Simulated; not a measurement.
# LiO: how the settings move a single-point run

Question: which choices in the input matter for LiO?

Program: an electronic-structure code. Level of theory: reference: DFT, PBE, all-electron LAPW, scalar-relativistic. These are calculated values, not measurements.

## 1. The system as given

Symmetry: Pm-3m, No. 221, cubic system. The conventional cell has a = 2.538 Å, b = 2.538 Å, c = 2.538 Å, α = 90.00°, β = 90.00°, γ = 90.00°. Li (site symmetry m-3m) has 8 O at 2.20 Å as nearest neighbours. O (site symmetry m-3m) has 8 Li at 2.20 Å as nearest neighbours.

Coordinates:

```
Li O
1.0
     2.53812    0.00000    0.00000
     0.00000    2.53812    0.00000
     0.00000    0.00000    2.53812
Li O
1 1
Direct
  0.50000 0.50000 0.50000
  0.00000 0.00000 0.00000
```

## 2. Reference

input.yaml reads:

```yaml
crystal:
  lattice:
    - [2.538121, 0.0, 0.0]
    - [0.0, 2.538121, 0.0]
    - [0.0, 0.0, 2.538121]
  atoms:
    - { symbol: Li, position: [0.5, 0.5, 0.5] }
    - { symbol: O, position: [0.0, 0.0, 0.0], spin: 0.9 }
magnetization:
  spin_polarized: true
  initial_magnetization: 0.9
  spin_locking: { lock_magnetization: hard }
kpoints:
  mp_grid: { grid: [11, 11, 11] }
scf:
  occupations: { method: fermi_dirac, width: 0.05 }
  lower_state_search: "off"
hamiltonian:
  xc: pbe
  pseudopotentials: { kind: all_electron, lapw: { basis_error: 0.001 } }
output:
  forces: true
  stress: true
  eigenvalues: false
```

Command:

```console
dft run input.yaml --threads 1 --pin off --max-ram 3072MiB --backend cpu --events-out ev --progress --plain --runs-dir out
```

## 3. Changing settings: scf.algorithm direct_min

Edit input.yaml of step 2 so:

```diff
@@ -17,2 +17,3 @@
   lower_state_search: "off"
+  algorithm: direct_min
 hamiltonian:
```

**Question.** What will these runs give? Wanted: for each run, ending; energy change; pressure; abs. moment; force.

As calculated:

| run | ending | energy change | pressure (GPa) | abs. moment (μB) | force (eV/Å) | cycles | time |
| --- | --- | --- | --- | --- | --- | --- | --- |
| reference | converged | 0 | -1.6 | 0.93 | 0.00 | 7 | 6.5 s |
| 1: scf.algorithm direct_min | converged | 0.0 meV/atom | -1.6 | 0.93 | 0.00 | 5 | 9.9 s |

Residual by cycle in the longest SCF loop of each run; runs are numbered as in the table. The quantity is the density residual dr2, in eV.

| cycle | reference | run 1 |
| --- | --- | --- |
| 1 | 0.174 | 0.174 |
| 2 | 0.0454 | 9.8e-4 |
| 3 | 0.00532 | 1.7e-6 |
| 4 | 1.1e-5 | 2.7e-9 |
| 5 | 4.7e-6 | 1.0e-11 |
| 6 | 8.3e-9 | - |
| 7 | 2.5e-10 | - |

What this shows: The changed solver doesn't alter the result here (within 0.5 meV/atom). Cost: 5 SCF cycles against 7, 9.9 s against 6.5 s.

Hardware used for the timed runs behind this: one thread of Arm Neoverse V1. The hosts were shared, and the program was a development build.
